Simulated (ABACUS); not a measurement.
The system is TiAu.

```xyz
2
Lattice="3.2540 0.0000 0.0000 0.0000 3.2540 0.0000 0.0000 0.0000 3.2540" Properties=species:S:1:pos:R:3 pbc="T T T"
Au    0.0000    0.0000    0.0000
Ti    1.6270    1.6270    1.6270
```

Measurements of this composition are mostly on another form, of space group No. 51.

| Item | Value |
| --- | --- |
| Program | ABACUS 3.10.1 |
| Task | single point |
| Functional | PBEsol |
| Potentials or basis | PseudoDojo NC SR 0.4.1 PBEsol standard |
| Cutoff | 1143 eV |
| Density cutoff | 4572 eV |
| Basis | plane waves |
| k mesh | 8 × 8 × 8 |
| Occupations | fermi-dirac, width 0.05 eV |
| Spin | no spin polarisation |

On this cell: pressure -5.1 GPa; largest force zero by symmetry; band gap on the k mesh none (metal or under the smearing width).

The same run follows on a disturbed copy (atoms moved at random, drawn with an rms of 0.05 Å):

```
Au Ti
1.0
     3.25400    0.00000    0.00000
     0.00000    3.25400    0.00000
     0.00000    0.00000    3.25400
Au Ti
1 1
Direct
  0.00425 0.98622 0.00739
  0.50773 0.50290 0.50176
```

Task: What does the disturbed cell give?

Result: The energy (extrapolated to zero smearing) moves by +1.9 meV/atom; pressure -5.0 GPa; largest force 0.136 eV/Å; band gap on the k mesh none (metal or under the smearing width).

Forces in eV/Å, atoms in the order of the input:
```
Au   0.027  0.126 -0.044
Ti  -0.027 -0.126  0.044
```

Stress tensor (GPa, compression positive):
```
-5.00  0.03 -0.01
 0.03 -5.02 -0.05
-0.01 -0.05 -5.00
```

Of two timed runs behind this (PBEsol single point; inputs of 2 atoms), the shorter needed 5.2 s of wall time and the longer 34 s, on 4 MPI ranks of Intel Xeon 6975P-C (Granite Rapids). Launch command: `OMP_NUM_THREADS=1 mpirun -np 4 abacus > log`. The hosts were shared with other jobs.
